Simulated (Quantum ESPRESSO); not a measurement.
# BaFeO3 (Pm-3m) in Quantum ESPRESSO: band structure with PBEsol

Aim: the band structure of BaFeO3 with PBEsol.

All numbers are computed with Quantum ESPRESSO 7.5; they aren't measurements. Logs are shortened: lines on timing, memory, paths and dates and some standing lists are left out, and cuts for length are marked.

## 1. Starting point

The structure is cubic, space group Pm-3m (No. 221). Conventional cell: a = 4.020 Å, b = 4.020 Å, c = 4.020 Å, α = 90.00°, β = 90.00°, γ = 90.00°. Around Ba (site symmetry m-3m) lie 12 O at 2.84 Å. Around Fe (site symmetry m-3m) lie 6 O at 2.01 Å. O (site symmetry 4/mmm) is surrounded by 2 Fe at 2.01 Å.

## 2. Band structure, PBEsol, collinear spin, ferromagnetic start

pw.in reads:

```
&CONTROL
  calculation = 'scf'
  prefix = 'pwscf'
  outdir = './tmp'
  pseudo_dir = './pseudo'
  tprnfor = .true.
  tstress = .true.
  disk_io = 'low'
/
&SYSTEM
  ibrav = 0
  nat = 5
  ntyp = 3
  ecutwfc = 56
  ecutrho = 448
  nbnd = 34
  occupations = 'smearing'
  smearing = 'fd'
  degauss = 0.00367493
  nspin = 2
  starting_magnetization(1) = 0
  starting_magnetization(2) = 0.1875
  starting_magnetization(3) = 0
/
&ELECTRONS
  conv_thr = 1d-09
  electron_maxstep = 120
  mixing_beta = 0.3
/
ATOMIC_SPECIES
Ba   137.3270 ba_pbesol_v1.uspp.F.UPF
Fe    55.8450 fe_pbesol_v1.5.uspp.F.UPF
O     15.9990 o_pbesol_v1.2.uspp.F.UPF
CELL_PARAMETERS angstrom
   4.0200000000    0.0000000000    0.0000000000
   0.0000000000    4.0200000000    0.0000000000
   0.0000000000    0.0000000000    4.0200000000
ATOMIC_POSITIONS crystal
Ba     0.0000000000    0.0000000000    0.0000000000
Fe     0.5000000000    0.5000000000    0.5000000000
O      0.5000000000    0.0000000000    0.5000000000
O      0.0000000000    0.5000000000    0.5000000000
O      0.5000000000    0.5000000000    0.0000000000
K_POINTS automatic
7 7 7 0 0 0
```

bands.in reads:

```
&CONTROL
  calculation = 'bands'
  prefix = 'pwscf'
  outdir = './tmp'
  pseudo_dir = './pseudo'
  disk_io = 'low'
  verbosity = 'high'
/
&SYSTEM
  ibrav = 0
  nat = 5
  ntyp = 3
  ecutwfc = 56
  ecutrho = 448
  nbnd = 34
  occupations = 'smearing'
  smearing = 'fd'
  degauss = 0.00367493
  nspin = 2
  starting_magnetization(1) = 0
  starting_magnetization(2) = 0.1875
  starting_magnetization(3) = 0
/
&ELECTRONS
  conv_thr = 1d-08
  electron_maxstep = 120
  mixing_beta = 0.3
  diago_full_acc = .true.
  startingwfc = 'random'
/
ATOMIC_SPECIES
Ba   137.3270 ba_pbesol_v1.uspp.F.UPF
Fe    55.8450 fe_pbesol_v1.5.uspp.F.UPF
O     15.9990 o_pbesol_v1.2.uspp.F.UPF
CELL_PARAMETERS angstrom
   4.0200000000    0.0000000000    0.0000000000
   0.0000000000    4.0200000000    0.0000000000
   0.0000000000    0.0000000000    4.0200000000
ATOMIC_POSITIONS crystal
Ba     0.0000000000    0.0000000000    0.0000000000
Fe     0.5000000000    0.5000000000    0.5000000000
O      0.5000000000    0.0000000000    0.5000000000
O      0.0000000000    0.5000000000    0.5000000000
O      0.5000000000    0.5000000000    0.0000000000
K_POINTS crystal
60
 0.0000000000  0.0000000000  0.0000000000 1
 0.0000000000  0.0714285714  0.0000000000 1
 0.0000000000  0.1428571429  0.0000000000 1
 0.0000000000  0.2142857143  0.0000000000 1
 0.0000000000  0.2857142857  0.0000000000 1
 0.0000000000  0.3571428571  0.0000000000 1
 0.0000000000  0.4285714286  0.0000000000 1
 0.0000000000  0.5000000000  0.0000000000 1
 0.0714285714  0.5000000000  0.0000000000 1
 0.1428571429  0.5000000000  0.0000000000 1
 0.2142857143  0.5000000000  0.0000000000 1
 0.2857142857  0.5000000000  0.0000000000 1
 0.3571428571  0.5000000000  0.0000000000 1
 0.4285714286  0.5000000000  0.0000000000 1
 0.5000000000  0.5000000000  0.0000000000 1
 0.4545454545  0.4545454545  0.0000000000 1
 0.4090909091  0.4090909091  0.0000000000 1
 0.3636363636  0.3636363636  0.0000000000 1
 0.3181818182  0.3181818182  0.0000000000 1
 0.2727272727  0.2727272727  0.0000000000 1
 0.2272727273  0.2272727273  0.0000000000 1
 0.1818181818  0.1818181818  0.0000000000 1
 0.1363636364  0.1363636364  0.0000000000 1
 0.0909090909  0.0909090909  0.0000000000 1
 0.0454545455  0.0454545455  0.0000000000 1
 0.0000000000  0.0000000000  0.0000000000 1
 0.0357142857  0.0357142857  0.0357142857 1
 0.0714285714  0.0714285714  0.0714285714 1
 0.1071428571  0.1071428571  0.1071428571 1
 0.1428571429  0.1428571429  0.1428571429 1
 0.1785714286  0.1785714286  0.1785714286 1
 0.2142857143  0.2142857143  0.2142857143 1
 0.2500000000  0.2500000000  0.2500000000 1
 0.2857142857  0.2857142857  0.2857142857 1
 0.3214285714  0.3214285714  0.3214285714 1
 0.3571428571  0.3571428571  0.3571428571 1
 0.3928571429  0.3928571429  0.3928571429 1
 0.4285714286  0.4285714286  0.4285714286 1
 0.4642857143  0.4642857143  0.4642857143 1
 0.5000000000  0.5000000000  0.5000000000 1
 0.4545454545  0.5000000000  0.4545454545 1
 0.4090909091  0.5000000000  0.4090909091 1
 0.3636363636  0.5000000000  0.3636363636 1
 0.3181818182  0.5000000000  0.3181818182 1
 0.2727272727  0.5000000000  0.2727272727 1
 0.2272727273  0.5000000000  0.2272727273 1
 0.1818181818  0.5000000000  0.1818181818 1
 0.1363636364  0.5000000000  0.1363636364 1
 0.0909090909  0.5000000000  0.0909090909 1
 0.0454545455  0.5000000000  0.0454545455 1
 0.0000000000  0.5000000000  0.0000000000 1
 0.5000000000  0.5000000000  0.0000000000 1
 0.5000000000  0.5000000000  0.0625000000 1
 0.5000000000  0.5000000000  0.1250000000 1
 0.5000000000  0.5000000000  0.1875000000 1
 0.5000000000  0.5000000000  0.2500000000 1
 0.5000000000  0.5000000000  0.3125000000 1
 0.5000000000  0.5000000000  0.3750000000 1
 0.5000000000  0.5000000000  0.4375000000 1
 0.5000000000  0.5000000000  0.5000000000 1
```

Potentials or basis: GBRV 1.5 PBEsol.

Launch:

```console
$ OMP_NUM_THREADS=1 mpirun -n 2 pw.x -nk 2 -in pw.in > pw.out
$ OMP_NUM_THREADS=1 mpirun -n 2 pw.x -nk 2 -in bands.in > bands.out
```

pw.out:

```text
This program is part of the open-source Quantum ESPRESSO suite
     for quantum simulation of materials; please cite
[... 13 lines left out ...]
     --------------------
     sticks:   dense  smooth     PW     G-vecs:    dense   smooth      PW
     Sum        2061    1033    293                70319    24837    3887

     Using Slab Decomposition

     bravais-lattice index     =            0
     lattice parameter (alat)  =       7.5967  a.u.
     unit-cell volume          =     438.4043 (a.u.)^3
     number of atoms/cell      =            5
     number of atomic types    =            3
     number of electrons       =        44.00
     number of Kohn-Sham states=           34
     kinetic-energy cutoff     =      56.0000  Ry
     charge density cutoff     =     448.0000  Ry
     scf convergence threshold =      1.0E-09
     mixing beta               =       0.3000
     number of iterations used =            8  plain     mixing
     Exchange-correlation= SLA  PW   PSX  PSC
                           (   1   4  10   8   0   0   0)

     celldm(1)=   7.596699  celldm(2)=   0.000000  celldm(3)=   0.000000
     celldm(4)=   0.000000  celldm(5)=   0.000000  celldm(6)=   0.000000

     crystal axes: (cart. coord. in units of alat)
               a(1) = (   1.000000   0.000000   0.000000 )
               a(2) = (   0.000000   1.000000   0.000000 )
               a(3) = (   0.000000   0.000000   1.000000 )

     reciprocal axes: (cart. coord. in units 2 pi/alat)
               b(1) = (  1.000000  0.000000  0.000000 )
               b(2) = (  0.000000  1.000000  0.000000 )
               b(3) = (  0.000000  0.000000  1.000000 )

     PseudoPot. # 1 for Ba read from file:
     ba_pbesol_v1.uspp.F.UPF
     Pseudo is Ultrasoft + core correction, Zval = 10.0
     Generated by new atomic code, or converted to UPF format
     Using radial grid of  907 points,  7 beta functions with:
                l(1) =   0
                l(2) =   0
                l(3) =   1
                l(4) =   1
                l(5) =   2
                l(6) =   2
                l(7) =   3
     Q(r) pseudized with  6 coefficients,  rinner =    1.700   1.700   1.700
                                                       1.700   1.700   1.700
                                                       1.700

     PseudoPot. # 2 for Fe read from file:
     fe_pbesol_v1.5.uspp.F.UPF
     Pseudo is Ultrasoft + core correction, Zval = 16.0
     Generated by new atomic code, or converted to UPF format
     Using radial grid of  861 points,  6 beta functions with:
                l(1) =   0
                l(2) =   0
                l(3) =   1
[... 40 lines left out ...]

     number of k points=    20  Fermi-Dirac smearing, width (Ry)=  0.0037
                       cart. coord. in units 2pi/alat
        k(    1) = (   0.0000000   0.0000000   0.0000000), wk =   0.0029155
        k(    2) = (   0.0000000   0.0000000   0.1428571), wk =   0.0174927
        k(    3) = (   0.0000000   0.0000000   0.2857143), wk =   0.0174927
        k(    4) = (   0.0000000   0.0000000   0.4285714), wk =   0.0174927
        k(    5) = (   0.0000000   0.1428571   0.1428571), wk =   0.0349854
        k(    6) = (   0.0000000   0.1428571   0.2857143), wk =   0.0699708
[... 12 lines left out ...]
        k(   19) = (   0.2857143   0.4285714   0.4285714), wk =   0.0699708
        k(   20) = (   0.4285714   0.4285714   0.4285714), wk =   0.0233236

     Dense  grid:    70319 G-vectors     FFT dimensions: (  54,  54,  54)

     Smooth grid:    24837 G-vectors     FFT dimensions: (  40,  40,  40)

     Check: negative core charge=   -0.000012
     Generating pointlists ...
     new r_m :   0.2917 (alat units)  2.2158 (a.u.) for type    1
     new r_m :   0.2063 (alat units)  1.5668 (a.u.) for type    2
     new r_m :   0.2063 (alat units)  1.5668 (a.u.) for type    3

     Initial potential from superposition of free atoms

     starting charge      42.9862, renormalised to      44.0000

     negative rho (up, down):  4.911E-02 4.912E-02
     Starting wfcs are   38 randomized atomic wfcs

     Self-consistent Calculation

     iteration #  1     ecut=    56.00 Ry     beta= 0.30
     Davidson diagonalization with overlap
     ethr =  1.00E-02,  avg # of iterations =  5.3

     negative rho (up, down):  4.739E-02 4.741E-02
[... 151 lines left out ...]
     iteration # 14     ecut=    56.00 Ry     beta= 0.30
     Davidson diagonalization with overlap
     ethr =  6.88E-12,  avg # of iterations =  1.2

     negative rho (up, down):  4.397E-02 4.386E-02

     Magnetic moment per site  (integrated on atomic sphere of radius R)
     atom   1 (R=0.292)  charge=  6.8795  magn=  0.0129
     atom   2 (R=0.206)  charge= 13.0533  magn=  3.0299
     atom   3 (R=0.206)  charge=  5.3977  magn=  0.1752
     atom   4 (R=0.206)  charge=  5.3977  magn=  0.1752
     atom   5 (R=0.206)  charge=  5.3977  magn=  0.1752

     End of self-consistent calculation

 ------ SPIN UP ------------

          k = 0.0000 0.0000 0.0000 (  3071 PWs)   bands (ev):

   -80.0637 -46.1559 -46.1559 -46.1559 -14.9201  -7.5941  -6.5863  -6.5863
    -0.1245  -0.1245  -0.1245   6.3327   6.3327   6.3327   6.3732   6.3732
     6.3732   7.4062   7.4062   8.3372   8.3372   8.3372   9.2194   9.2194
     9.2194  14.7769  14.7769  15.9878  17.7880  17.7880  17.7880  19.9611
    21.3540  21.3544
[... 147 lines left out ...]
   -80.0638 -46.1564 -46.1564 -46.1564 -14.6655  -6.8475  -6.7529  -6.7529
    -0.7417  -0.7417  -0.6370   3.7789   4.2513   4.2513   5.5608   5.6545
     5.6545   9.1016   9.1591   9.1591   9.2449   9.2449   9.3012  11.7802
    11.7802  16.4991  16.5406  16.5406  19.5827  19.5827  20.4622  20.7454
    20.8655  20.8655

 ------ SPIN DOWN ----------

          k = 0.0000 0.0000 0.0000 (  3071 PWs)   bands (ev):

   -76.0420 -42.2510 -42.2510 -42.2510 -14.9022  -7.2865  -6.2337  -6.2337
    -0.0941  -0.0941  -0.0941   6.5499   6.5499   6.5499   8.7387   8.7387
     8.7387   9.5485   9.5485   9.5485   9.7452   9.7452   9.7452  10.6695
    10.6695  14.8424  14.8424  16.4208  17.9627  17.9627  17.9627  20.7190
    21.3882  21.3887
[... 147 lines left out ...]
   -76.0421 -42.2519 -42.2519 -42.2519 -14.6540  -6.5319  -6.4336  -6.4336
    -0.6844  -0.6844  -0.5814   4.0794   5.7224   5.7224   7.1403   7.3017
     7.3017   9.6534   9.6534   9.7399  11.4502  11.4664  11.4664  13.7993
    13.7993  16.6177  16.6590  16.6590  19.6312  19.6312  20.5044  20.7904
    20.8861  20.8863

     the Fermi energy is     9.9763 ev

!    total energy              =    -417.33833134 Ry
     estimated scf accuracy    <          1.9E-10 Ry
     smearing contrib. (-TS)   =      -0.00025612 Ry
     internal energy E=F+TS    =    -417.33807522 Ry

     The total energy is F=E-TS. E is the sum of the following terms:
     one-electron contribution =    -210.12762185 Ry
     hartree contribution      =     129.28361751 Ry
     xc contribution           =     -77.97192260 Ry
     ewald contribution        =    -258.52214827 Ry

     total magnetization       =     3.87 Bohr mag/cell
     absolute magnetization    =     3.94 Bohr mag/cell

     convergence has been achieved in  14 iterations

     negative rho (up, down):  4.397E-02 4.386E-02

     Forces acting on atoms (cartesian axes, Ry/au):

     atom    1 type  1   force =     0.00000000    0.00000000    0.00000000
     atom    2 type  2   force =     0.00000000    0.00000000    0.00000000
     atom    3 type  3   force =     0.00000000    0.00000000    0.00000000
     atom    4 type  3   force =     0.00000000    0.00000000    0.00000000
     atom    5 type  3   force =     0.00000000    0.00000000    0.00000000

     Total force =     0.000000     Total SCF correction =     0.000000

     Computing stress (Cartesian axis) and pressure

     negative rho (up, down):  4.397E-02 4.386E-02
          total   stress  (Ry/bohr**3)                   (kbar)     P=     -112.90
  -0.00076746   0.00000000   0.00000000         -112.90        0.00        0.00
   0.00000000  -0.00076746   0.00000000            0.00     -112.90        0.00
   0.00000000   0.00000000  -0.00076746            0.00        0.00     -112.90

=------------------------------------------------------------------------------=
   JOB DONE.
=------------------------------------------------------------------------------=
```

It took 3 min on 2 MPI ranks of Arm Neoverse V1, shared host; peak memory 0.68 GiB.

What came out:

| Property | Result |
| --- | --- |
| Free energy | -5678.1773 eV |
| Pressure | -11.3 GPa |
| Band gap on the k mesh | none (metal or under the smearing width) |
| Net moment | 3.87 μB per cell |
| Absolute moment | 3.94 μB per cell |
| Site moments | Ba +0.01; Fe +3.03; O +0.18 μB |
| Valence electrons inside the program's atomic spheres | Ba 6.88; Fe 13.05; O 5.40 |

Levels at the corners of the path, in eV from the Fermi level:
Spin up:
```csv
point,band 21,band 22,band 23,band 24,band 25,band 26,band 27,band 28
Γ,-1.64,-1.64,-0.76,-0.76,-0.76,4.80,4.80,6.01
X,-1.44,-1.44,-0.80,-0.80,-0.11,6.70,7.25,8.08
M,-1.45,-1.24,-1.24,-0.68,1.98,7.49,7.81,9.39
Γ,-1.64,-1.64,-0.76,-0.76,-0.76,4.80,4.80,6.01
R,-0.62,-0.62,-0.62,1.99,1.99,6.28,6.28,6.28
X,-1.44,-1.44,-0.80,-0.80,-0.11,6.70,7.25,8.08
M,-1.45,-1.24,-1.24,-0.68,1.98,7.49,7.81,9.39
R,-0.62,-0.62,-0.62,1.99,1.99,6.28,6.28,6.28
```
Spin down:
| point | band 18 | band 19 | band 20 | band 21 | band 22 | band 23 |
| --- | --- | --- | --- | --- | --- | --- |
| Γ | -0.43 | -0.43 | -0.43 | -0.23 | -0.23 | -0.23 |
| X | -2.02 | -1.14 | -1.14 | -0.18 | 0.70 | 1.19 |
| M | -1.06 | -1.06 | -0.24 | 1.10 | 1.10 | 1.24 |
| Γ | -0.43 | -0.43 | -0.43 | -0.23 | -0.23 | -0.23 |
| R | -0.18 | -0.18 | -0.18 | 1.55 | 1.55 | 1.55 |
| X | -2.02 | -1.14 | -1.14 | -0.18 | 0.70 | 1.19 |
| M | -1.06 | -1.06 | -0.24 | 1.10 | 1.10 | 1.24 |
| R | -0.18 | -0.18 | -0.18 | 1.55 | 1.55 | 1.55 |

Caveat: spin-orbit coupling is left out, which moves the levels of the heavy elements; a cell with one magnetic atom can't hold antiferromagnetic order, which such compounds often take; semilocal functionals often make such compounds metallic where correlation or magnetic order opens a gap, which also shifts bond lengths. With open d or f shells a metallic result of PBEsol can be an artefact of self-interaction; +U or a hybrid may open a gap.
